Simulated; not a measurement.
# GeMo3: a closer look at a trial structure, part 3 of 3

Aim: for this structure of GeMo3, compute bands, density of states and charges, tighten the relaxation and compute its phonons.

DFT PBE, scalar-relativistic, plane waves, PAW.

### 4 Force constants and dispersion

The input, input.yaml:

```yaml
crystal:
  lattice:
    - [4.9606044183, 0.0, 0.0]
    - [0.0, 4.9606044183, 0.0]
    - [0.0, 0.0, 4.9606044183]
  atoms:
    - { symbol: Ge, position: [0.0, 0.0, 0.0] }
    - { symbol: Ge, position: [0.5, 0.5, 0.5] }
    - { symbol: Mo, position: [0.25, 0.0, 0.5] }
    - { symbol: Mo, position: [0.75, 0.0, 0.5] }
    - { symbol: Mo, position: [0.0, 0.5, 0.25] }
    - { symbol: Mo, position: [0.0, 0.5, 0.75] }
    - { symbol: Mo, position: [0.5, 0.75, 0.0] }
    - { symbol: Mo, position: [0.5, 0.25, 0.0] }
basis:
  ecutwfc: 420
kpoints:
  mp_grid: { grid: [8, 8, 8] }
hamiltonian:
  xc: pbe
scf:
  occupations: { method: fermi_dirac, width: 0.15 }
output:
  eigenvalues: true
phonons:
  method: dfpt
  eigenvectors: true
  qmesh: [2, 2, 2]
  temperatures: { t_max: 1000, t_step: 100 }
  qpath:
    path:
      - [[0.0, 0.0, 0.0], [0.0, 0.5, 0.0], [0.5, 0.5, 0.0], [0.0, 0.0, 0.0], [0.5, 0.5, 0.5], [0.0, 0.5, 0.0]]
      - [[0.5, 0.5, 0.5], [0.5, 0.5, 0.0]]
    npoints: 8
```

Launch:

```
dft run input.yaml --threads 1 --pin off --max-ram 2560MiB --backend cpu --events-out ev --progress --plain --runs-dir out
```

What it wrote:

```text
Warning: phonons: the dynamical matrix that this run interpolates holds no multipole term above the dipole-dipole one, and a site of this crystal is no centre of inversion, so its interpolated transverse optical and acoustic branches and sound speeds can stay off near Gamma, and the density of states and the thermodynamics with them. What a run solves at a wave vector of phonons.qpoints, Gamma apart, where the deck admits one, is free of this, and under fd what a larger phonons.supercell samples
Warning: RAYON_NUM_THREADS=1 ignored (pool sized by the plan → 1); use --threads N
band count auto-derived: 69 (N_el = 112.0; filled up to band 56; 68 by the electrons, moments and atoms)
Engine: dft, x86_64-unknown-linux-gnu
Pseudopotentials: kind: paw
Pseudopotential: Ge, paw, valence charge 14, recommended cutoff 420 eV (normal), Ge.paw
Pseudopotential: Mo, paw, valence charge 14, recommended cutoff 420 eV (normal), Mo.paw
Functional definition: PBE
  parameter kappa = 0.804
  parameter beta = 0.06672455060314922
  exchange = pbe_x(kappa = kappa, mu = beta*pi^2/3)
  correlation = pbe_c(beta = beta)
Crystal: 8 atoms, lattice volume = 122.069 Å³
Basis set: ecut = 420 eV, 2373 PW (Γ), exchange–correlation on 72×72×72 points (8 copies of the dense FFT grid, shifted against one another)
Bands: 69, of which v1, the nominal top of the filled ones, is band 56 counted from 1 (55 counted from 0)
Symmetry: 48 space group operations
k-points: 35 of 512
Non-local potential: Ge, projectors of the file, l = 0: 2, l = 1: 2, l = 2: 3, l = 3: 1
Non-local potential: Mo, projectors of the file, l = 0: 3, l = 1: 2, l = 2: 2, l = 3: 1
PAW form: soft (Blöchl's): semilocal exchange-correlation on the pseudo side does not see the compensation charge
PAW one-centre angular grid: Ge, 590 points (default); XC on 64 Gauss nodes
PAW one-centre angular grid: Mo, 590 points (default); XC on 64 Gauss nodes
Initial density: superposition of atomic densities (neutral atoms: chi_scale 0, normalization atom), corrected by the library's trained network
Initial wavefunctions: pseudopotential atomic-orbital guess
Functional: x = pbe(κ = 0.804, μ = 0.2195149727645171), c = pbe(β = 0.06672455060314922)
SCF iter   1: F=—  HF=-38327.453533 eV  |F-HF|=—  |Δ(HF+E_count)|=         —  Δρ=5.33e-3  dr2=1.95e-2  ethr=1.77e-3  ⟨swp⟩=5.2  Hψ=7778  notcnv=0
preconditioner: auto → Kerker (q_TF=auto, 2.689 Å⁻¹)  [metal: Δε(μ)=0.026 eV  Ē_g=12.056 eV  σ=0.150 eV  W_gap=0.04  n_scr=32 (ndim 8)  ℏωp=26.9 eV  f_vac=0.000  D(μ)=4.20/eV (n_scr^D=26)]
SCF iter   2: F=—  HF=-38327.452717 eV  |F-HF|=—  |Δ(HF+E_count)|=   8.16e-4  Δρ=2.97e-3  dr2=6.43e-3  ethr=1.74e-5  ⟨swp⟩=2.0  Hψ=3025  notcnv=0
SCF iter   3: F=—  HF=-38327.451722 eV  |F-HF|=—  |Δ(HF+E_count)|=   9.95e-4  Δρ=3.98e-4  dr2=7.63e-5  ethr=5.74e-6  ⟨swp⟩=2.3  Hψ=4199  notcnv=0
SCF iter   4: F=—  HF=-38327.451705 eV  |F-HF|=—  |Δ(HF+E_count)|=   1.78e-5  Δρ=1.54e-4  dr2=1.85e-5  ethr=6.81e-8  ⟨swp⟩=2.2  Hψ=3654  notcnv=0
SCF iter   5: F=—  HF=-38327.451690 eV  |F-HF|=—  |Δ(HF+E_count)|=   1.44e-5  Δρ=3.58e-5  dr2=9.87e-7  ethr=1.66e-8  ⟨swp⟩=2.0  Hψ=3490  notcnv=0
SCF iter   6: F=—  HF=-38327.451691 eV  |F-HF|=—  |Δ(HF+E_count)|=   1.34e-6  Δρ=1.07e-5  dr2=5.75e-8  ethr=8.81e-10  ⟨swp⟩=2.7  Hψ=4324  notcnv=0
SCF iter   7: F=—  HF=-38327.451691 eV  |F-HF|=—  |Δ(HF+E_count)|=   7.50e-9  Δρ=1.12e-6  dr2=8.05e-10  ethr=5.14e-11  ⟨swp⟩=2.7  Hψ=4445  notcnv=0
SCF iter   8: F=—  HF=-38327.451691 eV  |F-HF|=—  |Δ(HF+E_count)|=  2.11e-10  Δρ=1.99e-7  dr2=2.13e-11  ethr=1.00e-12  ⟨swp⟩=2.7  Hψ=4326  notcnv=0
SCF iter   9: F=-38327.451691 eV  HF=-38327.451691 eV  |F-HF|=7.28e-12  |Δ(HF+E_count)|=  7.28e-12  Δρ=3.17e-8  dr2=7.76e-13  ethr=1.00e-12  ⟨swp⟩=4.9  Hψ=8855  notcnv=0
the search or the solves at the SCF's close seem to have found levels that the self-consistency loop had missed (the run counts 1). By its estimate they hold 8.37e-12 electrons. The energies and the density leave them out; if the run goes on with those levels, later outputs use occupations computed again with them
SCF 1 converged in 9 iterations: F = -38327.451691 eV  dr2 = 7.76e-13
Initial density: read from a saved state, or passed on in memory by an earlier SCF of this step, an earlier step, the calling program or the single point that the run made first
iter 1 solved again at ethr=2.78e-8 eV; its pass at ethr=3.10e-3 eV (dr2=3.11e-5 eV) is discarded
[... 1 line left out ...]
eigensolver tolerance schedule: the retry pair's looser diagonalisation over-reported the residual by 137753.72 of it (diagonalisation noise at an unbounded share of the residual, at the tolerance the schedule requests for it); recorded, not acted on — ethr = c·dr2/N_el stays at c = 1.0e-1
preconditioner: auto → Kerker (q_TF=auto, 2.689 Å⁻¹)  [metal: Δε(μ)=0.007 eV  Ē_g=12.050 eV  σ=0.150 eV  W_gap=0.01  n_scr=32 (ndim 8)  ℏωp=26.9 eV  f_vac=0.000  D(μ)=4.23/eV (n_scr^D=26)]
[... 1 line left out ...]
SCF iter   3: F=—  HF=-38327.451691 eV  |F-HF|=—  |Δ(HF+E_count)|=  2.18e-11  Δρ=1.50e-7  dr2=2.50e-11  ethr=1.00e-12  ⟨swp⟩=1.0  Hψ=2415  notcnv=0
iter 4 did not close the SCF: its close was put off for the readings that it lacked (scf_convergence_deferred on its scf_iter line)
SCF iter   4: F=-38327.451691 eV  HF=-38327.451691 eV  |F-HF|=7.28e-12  |Δ(HF+E_count)|=    0.00e0  Δρ=7.09e-8  dr2=5.97e-12  ethr=1.00e-12  ⟨swp⟩=1.0  Hψ=2415  notcnv=0
iter 5 did not close the SCF: its close was put off for the readings that it lacked (scf_convergence_deferred on its scf_iter line)
SCF iter   5: F=-38327.451691 eV  HF=-38327.451691 eV  |F-HF|=0.00e0  |Δ(HF+E_count)|=  7.28e-12  Δρ=4.79e-8  dr2=2.68e-12  ethr=1.00e-12  ⟨swp⟩=1.0  Hψ=2415  notcnv=0
iter 6 did not close the SCF: its close was put off for the readings that it lacked (scf_convergence_deferred on its scf_iter line)
SCF iter   6: F=-38327.451691 eV  HF=-38327.451691 eV  |F-HF|=7.28e-12  |Δ(HF+E_count)|=    0.00e0  Δρ=3.11e-8  dr2=1.20e-12  ethr=1.00e-12  ⟨swp⟩=1.0  Hψ=2415  notcnv=0
iter 7 did not close the SCF: its close was put off for the readings that it lacked (scf_convergence_deferred on its scf_iter line)
SCF iter   7: F=-38327.451691 eV  HF=-38327.451691 eV  |F-HF|=0.00e0  |Δ(HF+E_count)|=  7.28e-12  Δρ=1.95e-8  dr2=4.49e-13  ethr=1.00e-12  ⟨swp⟩=1.0  Hψ=2415  notcnv=0
SCF iter   8: F=-38327.451691 eV  HF=-38327.451691 eV  |F-HF|=1.46e-11  |Δ(HF+E_count)|=  7.28e-12  Δρ=8.97e-9  dr2=9.80e-14  ethr=1.00e-12  ⟨swp⟩=1.0  Hψ=4970  notcnv=0
SCF 2 converged in 8 iterations: F = -38327.451691 eV  dr2 = 9.80e-14
phonons: the bands overlap, so this run is a metal and interpolates without the dipole-dipole term. If the crystal is really an insulator or semiconductor, its LO-TO splitting is missing
NSCF: frozen V_eff on 35 k-points
NSCF: frozen V_eff on 125 k-points
DFPT response loops at q = (0, 0, 0) (fractional): preconditioner auto → Kerker (q_TF=auto, 2.689 Å⁻¹) (partly filled bands, converged f_vac=0.000); β = 1.00, the filter's whole step (`scf.mixing.beta` (0.50) is not read by the response loops under this deck's `scf.mixing.preconditioner`; to damp them name `kerker` or `kerker_dos`, under which they read `scf.mixing.beta`, and type it under 1.00, their step now; both keys bind the ground state too); Broyden in place of MSR1
the response loops of the zone centre start from zero, take more passes and end by a threshold: the memory limit or budget leaves too little room for the subspace of the ground state's own states beside the solves, or none could be made (phonons.method)
NSCF: frozen V_eff on 340 k-points
DFPT response loops at q = (0, 0, -0.5) (fractional): mixed as the last ones told, above
phonons.qmesh, q = [0.0000, 0.0000, -0.5000]: its response loops start from zero, take more passes and end by a threshold: the memory limit or budget leaves too little room for the subspace of the ground state's own states beside the solves, or none could be made (phonons.method)
```

It took 41 min on 1 thread of Intel Xeon Platinum 8259CL at 2.50GHz (Skylake/Cascade Lake), shared host.

The run hit its time limit, so its numbers aren't used.

### 5 Phonons at the zone centre

input.yaml: that of step 4 with these lines changed.

```diff
@@ -27,8 +27 @@
   eigenvectors: true
-  qmesh: [2, 2, 2]
-  temperatures: { t_max: 1000, t_step: 100 }
-  qpath:
-    path:
-      - [[0.0, 0.0, 0.0], [0.0, 0.5, 0.0], [0.5, 0.5, 0.0], [0.0, 0.0, 0.0], [0.5, 0.5, 0.5], [0.0, 0.5, 0.0]]
-      - [[0.5, 0.5, 0.5], [0.5, 0.5, 0.0]]
-    npoints: 8
```

Launch:

```
dft run input.yaml --threads 1 --pin off --max-ram 2560MiB --backend cpu --events-out ev --progress --plain --runs-dir out
```

What it wrote:

```text
Warning: RAYON_NUM_THREADS=1 ignored (pool sized by the plan → 1); use --threads N
band count auto-derived: 69 (N_el = 112.0; filled up to band 56; 68 by the electrons, moments and atoms)
zone centre: on kpoints.mp_grid the ground state, and the responses unless they are solved on pairs of k-points, stand on 125 of the mesh's 512 k-points, reduced under 4 symmetry operations, with k and −k counted as one. Each operation leaves every solved displacement unchanged or reverses it
[... 9 set-up lines as earlier in the session ...]
Crystal: 8 atoms, lattice volume = 122.069 Å³
Basis set: ecut = 420 eV, 2373 PW (Γ), exchange–correlation on 72×72×72 points (8 copies of the dense FFT grid, shifted against one another)
Bands: 69, of which v1, the nominal top of the filled ones, is band 56 counted from 1 (55 counted from 0)
[... 1 set-up line as earlier in the session ...]
k-points: 125 of 512 (irreducible under 4 space group operations, time reversal used)
[... 8 set-up lines as earlier in the session ...]
SCF iter   1: F=—  HF=-38327.453563 eV  |F-HF|=—  |Δ(HF+E_count)|=         —  Δρ=5.33e-3  dr2=1.95e-2  ethr=1.77e-3  ⟨swp⟩=5.2  Hψ=27776  notcnv=0
preconditioner: auto → Kerker (q_TF=auto, 2.689 Å⁻¹)  [metal: Δε(μ)=0.026 eV  Ē_g=12.056 eV  σ=0.150 eV  W_gap=0.04  n_scr=32 (ndim 8)  ℏωp=26.9 eV  f_vac=0.000  D(μ)=4.20/eV (n_scr^D=26)]
SCF iter   2: F=—  HF=-38327.452714 eV  |F-HF|=—  |Δ(HF+E_count)|=   8.49e-4  Δρ=2.97e-3  dr2=6.43e-3  ethr=1.74e-5  ⟨swp⟩=2.0  Hψ=10775  notcnv=0
SCF iter   3: F=—  HF=-38327.451721 eV  |F-HF|=—  |Δ(HF+E_count)|=   9.93e-4  Δρ=3.98e-4  dr2=7.65e-5  ethr=5.74e-6  ⟨swp⟩=2.2  Hψ=14974  notcnv=0
SCF iter   4: F=—  HF=-38327.451703 eV  |F-HF|=—  |Δ(HF+E_count)|=   1.75e-5  Δρ=1.55e-4  dr2=1.87e-5  ethr=6.83e-8  ⟨swp⟩=2.2  Hψ=13506  notcnv=0
SCF iter   5: F=—  HF=-38327.451691 eV  |F-HF|=—  |Δ(HF+E_count)|=   1.25e-5  Δρ=3.57e-5  dr2=9.85e-7  ethr=1.67e-8  ⟨swp⟩=2.0  Hψ=12470  notcnv=0
SCF iter   6: F=—  HF=-38327.451691 eV  |F-HF|=—  |Δ(HF+E_count)|=   5.12e-7  Δρ=1.07e-5  dr2=5.83e-8  ethr=8.79e-10  ⟨swp⟩=3.0  Hψ=17681  notcnv=0
SCF iter   7: F=—  HF=-38327.451691 eV  |F-HF|=—  |Δ(HF+E_count)|=   6.45e-9  Δρ=1.10e-6  dr2=7.67e-10  ethr=5.21e-11  ⟨swp⟩=2.7  Hψ=15912  notcnv=0
SCF iter   8: F=—  HF=-38327.451691 eV  |F-HF|=—  |Δ(HF+E_count)|=  2.18e-10  Δρ=1.90e-7  dr2=1.91e-11  ethr=1.00e-12  ⟨swp⟩=2.3  Hψ=14802  notcnv=0
SCF iter   9: F=-38327.451691 eV  HF=-38327.451691 eV  |F-HF|=0.00e0  |Δ(HF+E_count)|=  1.46e-11  Δρ=3.06e-8  dr2=7.10e-13  ethr=1.00e-12  ⟨swp⟩=4.9  Hψ=31579  notcnv=0
the search or the solves at the SCF's close seem to have found levels that the self-consistency loop had missed (the run counts 6). By its estimate they hold 8.37e-12 electrons. The energies and the density leave them out; if the run goes on with those levels, later outputs use occupations computed again with them
SCF 1 converged in 9 iterations: F = -38327.451691 eV  dr2 = 7.10e-13
DFPT response loops at Γ: preconditioner auto → Kerker (q_TF=auto, 2.689 Å⁻¹) (partly filled bands, converged f_vac=0.000); β = 1.00, the filter's whole step (`scf.mixing.beta` (0.50) is not read by the response loops under this deck's `scf.mixing.preconditioner`; to damp them name `kerker` or `kerker_dos`, under which they read `scf.mixing.beta`, and type it under 1.00, their step now; both keys bind the ground state too); Broyden in place of MSR1
the run's response loops start from zero, take more passes and end by a threshold: the memory limit or budget leaves too little room for the subspace of the ground state's own states beside the solves, or none could be made (phonons.method)
```

Run time: 14 min. Hardware: 1 thread of Intel Xeon Platinum 8259CL at 2.50GHz (Skylake/Cascade Lake), shared host.

The run hit its time limit, so its numbers aren't used.

### 6 Outcome

This closing draws on all 3 parts.

| quantity | value |
| --- | --- |
| gap | none (metal) |
| states at the Fermi level | 4.15 per eV per cell |
| Bader charges | Ge -0.52, Mo +0.17 e |

What this shows: There is no gap at this level. Of the projected weight within 0.25 eV of the Fermi level, the largest part is Mo 4d (91 %). Bader charges reach 0.5 e, so charge transfer in this metal is moderate.
